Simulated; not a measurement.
## Relaxing CaSi

Computed with DFT PBEsol, scalar-relativistic, plane waves, PAW. Settings: 420 eV cutoff, 8×4×10 k-mesh, Gaussian smearing of 0.10 eV, no spin polarisation.

What was changed: biaxial strain in the a-b plane, c and atoms relaxed: +4.0 %.

Command:

```bash
dft run input.yaml --threads 1 --pin off --max-ram 2560MiB --backend cpu --events-out ev --progress --plain --runs-dir out
```

Input:

```yaml
crystal:
  lattice:
    - [4.6522912646, 0.0, 0.0]
    - [0.0, 11.0862442617, 0.0]
    - [0.0, 0.0, 3.7689558482]
  atoms:
    - { symbol: Ca, position: [0.0, 0.361214204, 0.75] }
    - { symbol: Ca, position: [0.5, 0.138785796, 0.25] }
    - { symbol: Ca, position: [0.5, 0.861214204, 0.75] }
    - { symbol: Ca, position: [0.0, 0.638785796, 0.25] }
    - { symbol: Si, position: [0.0, 0.068820152, 0.75] }
    - { symbol: Si, position: [0.5, 0.431179848, 0.25] }
    - { symbol: Si, position: [0.5, 0.568820152, 0.75] }
    - { symbol: Si, position: [0.0, 0.931179848, 0.25] }
basis:
  ecutwfc: 420
kpoints:
  mp_grid: { grid: [8, 4, 10] }
hamiltonian:
  xc: pbesol
scf:
  occupations: { method: gaussian, width: 0.1 }
output:
  forces: true
  stress: true
  eigenvalues: true
relax:
  adjacent_minimum: "off"
  f_tol: 0.008
  max_steps: 40
  cell: { stress_tol: 0.015, fix: [a, b, gamma] }
```

F is the free energy. Steps run on the plane waves of an earlier cell, but the last one, and at times one on the way, on a freshly chosen basis, so a repeated geometry can differ a little in energy. The held parts of the cell keep their stress, so P needn't end at zero.

Steps:

```tsv
step	F − F(1) (eV)	largest force component (eV/Å)	V (Å³/atom)	P (GPa)
1	0.0000	0.041	24.299	-2.26
2	-0.0043	0.074	24.637	-2.91
3	-0.0068	0.014	24.522	-2.70
4	-0.0069	0.004	24.522	-2.71
5	-0.0069	0.000	24.525	-2.72
6	-0.0070	0.000	24.525	-2.72
```

Relaxed structure:

```xyz
8
Lattice="4.6523 0.0000 0.0000 0.0000 11.0862 0.0000 0.0000 0.0000 3.8040" Properties=species:S:1:pos:R:3 pbc="T T T"
Ca    0.0000    4.0113    2.8530
Ca    2.3261    1.5318    0.9510
Ca    2.3261    9.5545    2.8530
Ca    0.0000    7.0749    0.9510
Si    0.0000    0.7576    2.8530
Si    2.3261    4.7855    0.9510
Si    2.3261    6.3007    2.8530
Si    0.0000   10.3287    0.9510
```

The structure is orthorhombic, space group Cmcm (No. 63). The conventional cell has a = 4.652 Å, b = 11.086 Å, c = 3.804 Å, α = 90.00°, β = 90.00°, γ = 90.00°. Around Ca (site symmetry m2m) lie 7 Si at 3.10 to 3.26 Å. Si (site symmetry m2m) has 2 Si at 2.43 Å as nearest neighbours.

The run converged. Time: 2.9 min on 1 thread of Arm Neoverse V2, on a shared host, peak memory 0.7 GiB.